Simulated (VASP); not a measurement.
# Si in VASP: one cell, several levels of theory

What does VASP give for Si in the diamond structure, the cell held fixed? Runs: PBE, r2SCAN. The results are then set beside those of the unnamed code for the same cell.

Code: VASP 6.6.1. PAW datasets, plane waves. The values are computed, spin-unpolarised, and not measurements.

**What was measured.**

Silicon, diamond-cubic phase (Si-I, Fd-3m): measured properties

Q: What are the lattice dimensions?
A: X-ray diffraction at room temperature on 99.999% pure silicon compressed in helium gives a zero-pressure volume of 20.021 ± 0.001 Å³ per atom from a Vinet fit [2]. A Birch–Murnaghan fit to the same data gives about 0.01 Å³ less [2], so the choice of equation outweighs the quoted error. EXAFS on a reference crystal gives a Si–Si distance of 2.355 ± 0.003 Å [8]. A static calculation omits zero-point expansion, which enlarges the volume by roughly 0.5%; thermal expansion up to room temperature adds much less.

Q: How stiff is the crystal?
A: Phonon imaging of an undoped [100] platelet at ambient conditions gives C₁₁ = 165.7, C₁₂ = 63.9 and C₄₄ = 79.5 GPa, from a fit that leaves out the undetected fast transverse mode [6]. At 7.75 GPa the constants are 196.9, 104 and 80 GPa [6]. The ambient set implies a bulk modulus near 98 GPa, the usual value. The Vinet fit gives 101.5 ± 0.3 GPa with a pressure derivative of 3.43 ± 0.05 [2]; this derivative is unusually low (about 4.2 is usual), and since the two parameters are correlated, they are best used together. For the third-order combination C₁₁₁ + 2C₁₁₂, phonon imaging gives −1860 GPa, beside −1854 and −1729 GPa quoted from earlier experiments [6].

Q: What is the band gap?
A: The indirect optical gap is 1.1230 ± 0.0023 eV at 293 K, measured by transmittance on a non-irradiated, high-resistivity phosphorus-doped crystal [1]. It is the intercept of a straight line fitted to the square root of the absorption coefficient between 1.2 and 1.3 eV [1], so it still contains phonon and exciton energies. Electron–phonon coupling places the gap below that of a static lattice: zero-point motion lowers it by roughly 0.06 eV, and warming to room temperature by roughly another 0.05 eV.

Q: What other spectroscopic values are there?
A: Second-derivative ellipsometry at room temperature places the E₁ and E₂ critical points at 3.4 and 4.3 eV; the silicon wafer lay under a suboxide layer, and the source assigns both features to the wafer [4]. The refractive index, derived from reflectance, is 3.476 ± 0.014 at 1543 nm and 3.441 ± 0.025 at 2140 nm [3]. At 2504 and 3011 nm it is 3.31 and 3.30, each ± 0.16 [3]; this apparent drop lies within the error and should not be read as dispersion. The Raman line of a silicon substrate beneath ReS₂ lies at 520.7 cm⁻¹ at room temperature [5]. In photoemission from clean p-type Si(100), the Si 2p level lies 98.90 ± 0.05 eV below the valence-band edge, which was found by linear extrapolation [7].

Q: Up to what pressure does this phase persist?
A: On compression in helium at room temperature, diffraction peaks of the β-tin and Imma phases appear at 13.1 GPa, alongside those of the diamond phase [2]. This is an onset on loading, and the equilibrium transition pressure may be lower.

Sources

[1] "Influence of radiation damage on the absorption of near-infrared light in silicon" (2019, arXiv:1905.03874)
[2] "Quasi-hydrostatic equation of state of silicon up to 1 megabar at ambient temperature" (2019, doi:10.1038/s41598-019-51931-1)
[3] "Tunable Optical Coherence Tomography in the Infrared Range Using Visible Photons" (2017, arXiv:1710.02343)
[4] "Investigation of physical and electrical properties of a suboxide layer at Si/Si-hexafluoride interface" (2024, doi:10.1038/s41598-024-63377-1)
[5] "Raman vibrational spectra of bulk to monolayer ReS2 with lower symmetry" (2015, arXiv:1502.02835)
[6] "Equation of State, Stability, Anisotropy and Nonlinear Elasticity of Diamond-Cubic (ZB) Silicon by Phonon Imaging at High Pressure" (2010, arXiv:1007.2730)
[7] "Effects of Annealing Ambient on the Characteristics of LaAlO3 Films Grown by Atomic Layer Deposition" (2017, doi:10.1186/s11671-017-1889-z)
[8] "High resolution scanning tunnelling microscopy and extended x-ray-absorption fine structure study of the (533) silicide structure on Cu(001)" (2013, arXiv:1308.2076)

The values used for the comparison:

“Enhanced near-infrared absorber: two-step fabricated structured black silicon and its device application”, 2018, pmc:6179974 reports, for a bulk crystal of Si at 300 K: band gap 1.12 eV (indirect).

The results are compared with them further down.

## 1. The cell

The cell comes from an earlier relaxation with r2SCAN in another program.

The symmetry is Fd-3m (No. 227, cubic); conventional cell a = 5.444 Å, 20.17 Å³ an atom. Around Si lie 4 Si at 2.36 Å.

Structure file:

```
CELL_PARAMETERS angstrom
0.00000 2.72212 2.72212
2.72212 0.00000 2.72212
2.72212 2.72212 0.00000
ATOMIC_POSITIONS crystal
Si 0.00000 0.00000 0.00000
Si 0.25000 0.25000 0.25000
```

## 2. PBE at this geometry

INCAR reads:

```
ENCUT = 520.000000
SIGMA = 0.020000
EDIFF = 1.00e-07
GGA = PE
PREC = Accurate
IBRION = -1
ISIF = 2
ISMEAR = -1
NBANDS = 11
NELM = 120
NSW = 0
LASPH = .TRUE.
LCHARG = .TRUE.
LELF = .TRUE.
LWAVE = .FALSE.
LREAL = .FALSE.
```

KPOINTS reads:

```
KPOINTS created by Atomic Simulation Environment
0
Gamma
8 8 8
0 0 0
```

KPOINTS_OPT reads:

```
special points
7
Reciprocal
0.0000000000 0.0000000000 0.0000000000 1
0.5000000000 0.0000000000 0.5000000000 1
0.6250000000 0.2500000000 0.6250000000 1
0.3750000000 0.3750000000 0.7500000000 1
0.5000000000 0.5000000000 0.5000000000 1
0.5000000000 0.2500000000 0.7500000000 1
0.0000000000 0.4192710000 0.4192710000 1
```

POSCAR reads:

```
Si
 1.0000000000000000
    -0.0000000000000000    2.7221188956873603    2.7221188956873603
     2.7221188956873603   -0.0000000000000000    2.7221188956873603
     2.7221188956873603    2.7221188956873603   -0.0000000000000000
 Si
   2
Cartesian
  0.0000000000000000 -0.0000000000000000 -0.0000000000000000
  1.3610594478436802  1.3610594478436802  1.3610594478436802
```

The run uses the recommended PBE PAW datasets (8 valence electrons a neutral cell).

Started as:

```
mpirun -np 1 vasp_std
```

Standard output, without the iteration lines:

```text
POSCAR found type information on POSCAR Si
 POSCAR found :  1 types and       2 ions
 LDA part: xc-table for (Slater+PW92), standard interpolation
 POSCAR, INCAR and KPOINTS ok, starting setup
 FFT: planning ... GRIDC
 FFT: planning ... GRID_SOFT
 FFT: planning ... GRID
 WAVECAR not read
 entering main loop
 Start KPOINTS_OPT (optional k-point list driver)
k-point batch [1-7\7]
```

OSZICAR:

```text
N       E                     dE             d eps       ncg     rms          rms(c)
DAV:   1     0.612248849141E+01    0.61225E+01   -0.32798E+03   638   0.568E+02
DAV:   2    -0.104918960581E+02   -0.16614E+02   -0.16048E+02   886   0.834E+01
DAV:   3    -0.110166466766E+02   -0.52475E+00   -0.52293E+00   826   0.122E+01
DAV:   4    -0.110204620923E+02   -0.38154E-02   -0.38151E-02   770   0.126E+00
DAV:   5    -0.110204955422E+02   -0.33450E-04   -0.33449E-04   788   0.111E-01    0.484E+00
DAV:   6    -0.108984689235E+02    0.12203E+00   -0.69390E-02   719   0.108E+00    0.295E+00
DAV:   7    -0.108424703900E+02    0.55999E-01   -0.13423E-01   707   0.162E+00    0.178E-01
DAV:   8    -0.108437434428E+02   -0.12731E-02   -0.58926E-03   731   0.414E-01    0.802E-02
DAV:   9    -0.108439528864E+02   -0.20944E-03   -0.20185E-04   789   0.867E-02    0.590E-02
DAV:  10    -0.108439774892E+02   -0.24603E-04   -0.20957E-05   750   0.265E-02    0.535E-03
DAV:  11    -0.108439781290E+02   -0.63975E-06   -0.20988E-06   772   0.750E-03    0.318E-03
DAV:  12    -0.108439782585E+02   -0.12949E-06   -0.43811E-07   701   0.415E-03    0.202E-03
DAV:  13    -0.108439783060E+02   -0.47490E-07   -0.42456E-09   460   0.448E-04
   1 F= -.10843978E+02 E0= -.10843978E+02  d E =-.167758E-08
       N       E                     dE             ncg
DAV:   1     0.734561799879E+03   -0.14987E+04      154
DAV:   2     0.614358866414E+03   -0.12020E+03      205
DAV:   3     0.609423759200E+03   -0.49351E+01      208
DAV:   4     0.609401377398E+03   -0.22382E-01      198
DAV:   5     0.609401216723E+03   -0.16067E-03      202
DAV:   6     0.609401215325E+03   -0.13985E-05      211
DAV:   7     0.609401215317E+03   -0.77864E-08      207
```

The lines after F= are the extra pass for the points of KPOINTS_OPT, at fixed density; their E is not a total energy.

From OUTCAR:

```text
k-points           NKPTS =     29   k-points in BZ     NKDIM =     29   number of bands    NBANDS=     11

   NELECT =       8.0000    total number of electrons

   dimension x,y,z NGX =    30 NGY =   30 NGZ =   30
   dimension x,y,z NGXF=    60 NGYF=   60 NGZF=   60

  energy-cutoff  :      520.00
  volume of cell :       40.34
      direct lattice vectors                 reciprocal lattice vectors
     0.000000000  2.722118896  2.722118896    -0.183680441  0.183680441  0.183680441
     2.722118896  0.000000000  2.722118896     0.183680441 -0.183680441  0.183680441
     2.722118896  2.722118896  0.000000000     0.183680441  0.183680441 -0.183680441

 k-points in reciprocal lattice and weights: KPOINTS created by Atomic Simulation Env
   0.00000000  0.00000000  0.00000000       0.002
   0.12500000  0.00000000  0.00000000       0.016
   0.25000000  0.00000000  0.00000000       0.016
   0.37500000  0.00000000  0.00000000       0.016
   0.50000000  0.00000000  0.00000000       0.008
   0.12500000  0.12500000  0.00000000       0.012
   0.25000000  0.12500000  0.00000000       0.047
   0.37500000  0.12500000  0.00000000       0.047
[... 21 more k-points ...]

 E-fermi :   6.0589

 k-point     1 :       0.0000    0.0000    0.0000
  band No.  band energies     occupation
      1      -6.1544      2.00000
      2       5.7520      2.00000
      3       5.7520      2.00000
      4       5.7520      2.00000
      5       8.3141      0.00000
      6       8.3141      0.00000
      7       8.3141      0.00000
      8       9.0400      0.00000
      9      13.4675      0.00000
     10      13.4675      0.00000
     11      13.6826      0.00000

 k-point     2 :       0.1250    0.0000    0.0000
  band No.  band energies     occupation
      1      -5.9515      2.00000
      2       4.1576      2.00000
      3       5.4657      2.00000
      4       5.4657      2.00000
      5       8.2354      0.00000
      6       8.7351      0.00000
      7       8.7351      0.00000
      8      10.4024      0.00000
      9      12.9892      0.00000
     10      12.9892      0.00000
     11      14.4653      0.00000

 k-point     3 :       0.2500    0.0000    0.0000
  band No.  band energies     occupation
      1      -5.3599      2.00000
      2       1.8416      2.00000
      3       4.9983      2.00000
      4       4.9983      2.00000
      5       7.7581      0.00000
      6       9.2528      0.00000
      7       9.2528      0.00000
      8      12.6141      0.00000
      9      12.9440      0.00000
     10      12.9440      0.00000
     11      14.7245      0.00000

 k-point     4 :       0.3750    0.0000    0.0000
  band No.  band energies     occupation
      1      -4.4731      2.00000
      2      -0.1653      2.00000
      3       4.6731      2.00000
      4       4.6731      2.00000
      5       7.3941      0.00000
      6       9.2040      0.00000
      7       9.2040      0.00000
      8      13.6203      0.00000
      9      14.3183      0.00000
     10      14.3183      0.00000
     11      15.3799      0.00000

 k-point     5 :       0.5000    0.0000    0.0000
  band No.  band energies     occupation
      1      -3.8419      2.00000
      2      -1.1789      2.00000
      3       4.5617      2.00000
      4       4.5617      2.00000
      5       7.2660      0.00000
      6       9.0954      0.00000
      7       9.0954      0.00000
      8      13.4718      0.00000
      9      16.2813      0.00000
     10      16.2813      0.00000
     11      17.0465      0.00000

 k-point     6 :       0.1250    0.1250    0.0000
  band No.  band energies     occupation
      1      -5.8832      2.00000
      2       4.4132      2.00000
      3       4.9532      2.00000
      4       4.9532      2.00000
      5       7.7661      0.00000
      6       9.4449      0.00000
      7       9.4449      0.00000
      8      10.0908      0.00000
      9      12.2501      0.00000
     10      13.7686      0.00000
     11      14.7638      0.00000

 k-point     7 :       0.2500    0.1250    0.0000
  band No.  band energies     occupation
      1      -5.4176      2.00000
      2       2.5365      2.00000
      3       4.4452      2.00000
      4       4.5168      2.00000
      5       7.8998      0.00000
      6       9.4328      0.00000
      7      10.2059      0.00000
      8      10.4986      0.00000
      9      13.2069      0.00000
     10      13.9333      0.00000
     11      15.7486      0.00000

 k-point     8 :       0.3750    0.1250    0.0000
  band No.  band energies     occupation
      1      -4.6085      2.00000
      2       0.4901      2.00000
      3       3.9285      2.00000
      4       4.1784      2.00000
      5       7.9937      0.00000
      6       9.3773      0.00000
      7      10.2083      0.00000
      8      11.2094      0.00000
      9      15.0539      0.00000
     10      15.0815      0.00000
     11      15.6493      0.00000

 k-point     9 :       0.5000    0.1250    0.0000
  band No.  band energies     occupation
      1      -3.7551      2.00000
      2      -0.9614      2.00000
      3       3.4861      2.00000
      4       4.2020      2.00000
      5       7.9365      0.00000
      6       9.2577      0.00000
      7       9.8500      0.00000
      8      13.0993      0.00000
      9      14.7300      0.00000
     10      16.2106      0.00000
     11      17.2563      0.00000

 k-point    10 :      -0.3750    0.1250    0.0000
  band No.  band energies     occupation
      1      -3.9970      2.00000
      2      -0.5941      2.00000
      3       3.3067      2.00000
      4       4.4958      2.00000
      5       8.0971      0.00000
      6       9.3698      0.00000
      7       9.6191      0.00000
      8      13.6384      0.00000
      9      13.8343      0.00000
     10      14.9371      0.00000
     11      16.9014      0.00000

 k-point    11 :      -0.2500    0.1250    0.0000
  band No.  band energies     occupation
      1      -4.9125      2.00000
      2       1.1446      2.00000
      3       3.4587      2.00000
      4       4.9834      2.00000
      5       8.4505      0.00000
      6       9.4244      0.00000
      7       9.6011      0.00000
      8      12.0212      0.00000
      9      12.2255      0.00000
     10      15.5647      0.00000
     11      15.7854      0.00000

 k-point    12 :      -0.1250    0.1250    0.0000
  band No.  band energies     occupation
      1      -5.6175      2.00000
      2       3.0734      2.00000
      3       4.1388      2.00000
      4       5.4608      2.00000
      5       8.7708      0.00000
      6       8.8718      0.00000
      7       9.1015      0.00000
      8      11.2615      0.00000
      9      12.0985      0.00000
     10      13.7601      0.00000
     11      15.4774      0.00000

 k-point    13 :       0.2500    0.2500    0.0000
  band No.  band energies     occupation
      1      -5.0793      2.00000
      2       2.2366      2.00000
      3       3.8783      2.00000
      4       3.8783      2.00000
      5       6.8906      0.00000
      6       8.8869      0.00000
      7      11.4853      0.00000
      8      11.4853      0.00000
      9      13.7487      0.00000
     10      14.6701      0.00000
     11      17.1421      0.00000

 k-point    14 :       0.3750    0.2500    0.0000
  band No.  band energies     occupation
      1      -4.3741      2.00000
      2       0.8228      2.00000
      3       3.1032      2.00000
      4       3.5621      2.00000
      5       7.1107      0.00000
      6       8.6501      0.00000
      7      11.7187      0.00000
      8      11.9989      0.00000
      9      15.7108      0.00000
     10      15.8623      0.00000
     11      17.3763      0.00000

 k-point    15 :       0.5000    0.2500    0.0000
  band No.  band energies     occupation
      1      -3.4557      2.00000
      2      -0.6070      2.00000
      3       2.2454      2.00000
      4       3.5649      2.00000
      5       7.2804      0.00000
      6      10.1943      0.00000
      7      11.4632      0.00000
      8      11.6560      0.00000
      9      15.9209      0.00000
     10      16.2619      0.00000
     11      17.8715      0.00000

 k-point    16 :      -0.3750    0.2500    0.0000
  band No.  band energies     occupation
      1      -3.2539      2.00000
      2      -0.8623      2.00000
      3       1.7909      2.00000
      4       3.8807      2.00000
      5       7.6013      0.00000
      6      11.1946      0.00000
      7      11.2191      0.00000
      8      12.6851      0.00000
      9      13.7209      0.00000
     10      13.7275      0.00000
     11      18.2949      0.00000

[... the tables of k-points 17 to 29 left out ...]

  Total        0.3104152      0.3104152      0.3104152     -0.0000000      0.0000000      0.0000000
  in kB       12.3282753     12.3282753     12.3282753     -0.0000000      0.0000000      0.0000000
  external PRESSURE =      12.3282753 kB  Pullay stress =       0.0000000 kB

 POSITION                                       TOTAL-FORCE (eV/Angst)
 -----------------------------------------------------------------------------------
      0.00000      0.00000      0.00000         0.000000      0.000000      0.000000
      1.36106      1.36106      1.36106        -0.000000     -0.000000     -0.000000
 -----------------------------------------------------------------------------------
    total drift:                               -0.000000     -0.000000     -0.000000

  FREE ENERGIE OF THE ION-ELECTRON SYSTEM (eV)
  ---------------------------------------------------
  free  energy   TOTEN  =       -10.8439783060 eV

  energy  without entropy=      -10.8439783043  energy(sigma->0) =      -10.84397831
```

Hardware: 1 MPI rank of Intel Xeon Platinum 8488C, shared host.

The levels at the points of KPOINTS_OPT are read from vasprun.xml.

Near the gap, in eV above the top of the last filled band v; c is the band after it:

```
point    v−1      v     c   c+1
    Γ   0.00   0.00  2.56  2.56
    X  -2.83  -2.83  0.73  0.73
    U  -4.26  -2.41  1.22  4.12
    K  -4.26  -2.41  1.22  4.12
    L  -1.19  -1.19  1.51  3.34
    W  -3.82  -3.82  4.27  4.27
```

The PBE gap is 0.59 eV and indirect (Γ to (0.00, 0.42, 0.42)), with 2.56 eV as the least direct one. The pressure is 1.23 GPa; the forces vanish within 0.01 eV/Å.

Axes a, b and c in the maps are those of this run's conventional cell (a, b, c = 5.444, 5.444, 5.444 Å).

Density in a lattice plane of the grid's cell (edges 5.44 and 5.44 Å, at 0.000 of the third edge), which holds Si.

Ten even steps from '0' (-0.19 e/Å³) to '9' (0.40 e/Å³):
```
358997654433333445679985
899987654433333445678999
999887654444444445678899
777776655544444555667777
666666666666666666666666
444555667777777776655544
444445678899999887654444
333445678999899987654433
333445679985358997654433
333344679962026997644333
333445679985358997654433
333445678999899987654433
444445678899999887654444
444555667777777776655544
666666666666666666666666
777776655544444555667777
999887654444444445678899
899987654433333445678999
358997654433333445679985
026997644333333344679962
```
Columns run along the first of these edges and rows up along the second, over one cell in 24 and 20 even steps from the bottom left corner. Atoms in the plane (fractional): Si at (0.00, 0.00), Si at (0.50, 0.50).

ELF in the same plane.

Ten even steps from ' ' (0.01) to '@' (0.79):
```
..::++%%%%%%**--..              ..--**%%%%%%++::
++**%%@@@@%%**==::..          ..::==**%%@@@@%%**
##%%@@@@@@%%**==--::..........::--==**%%@@@@@@%%
##%%%%@@%%##**++====----------====++**##%%@@%%%%
++**********++**********++**********++**********
------====++**##%%@@%%%%##%%%%@@%%##**++====----
......::--==**%%@@@@@@%%##%%@@@@@@%%**==--::....
      ..::==**%%@@@@%%**++**%%@@@@%%**==::..    
        ..--**%%%%%%++::..::++%%%%%%**--..      
        ..--++##%%**--..  ..--**%%##++--..      
        ..--**%%%%%%++::..::++%%%%%%**--..      
      ..::==**%%@@@@%%**++**%%@@@@%%**==::..    
......::--==**%%@@@@@@%%##%%@@@@@@%%**==--::....
------====++**##%%@@%%%%##%%%%@@%%##**++====----
++**********++**********++**********++**********
##%%%%@@%%##**++====----------====++**##%%@@%%%%
##%%@@@@@@%%**==--::..........::--==**%%@@@@@@%%
++**%%@@@@%%**==::..          ..::==**%%@@@@%%**
..::++%%%%%%**--..              ..--**%%%%%%++::
  ..--**%%##++--..              ..--++##%%**--..
```
Columns run along the first of these edges and rows up along the second, over one cell in 24 and 20 even steps from the bottom left corner. Atoms in the plane (fractional): Si at (0.00, 0.00), Si at (0.50, 0.50).

Both are smooth fields of the valence electrons: close to the nuclei they are not physical.

The highest ELF values outside the cores: 0.95 on the Si–Si line, 1.0 Å from Si.

(Part 1 of 2 ends here.)
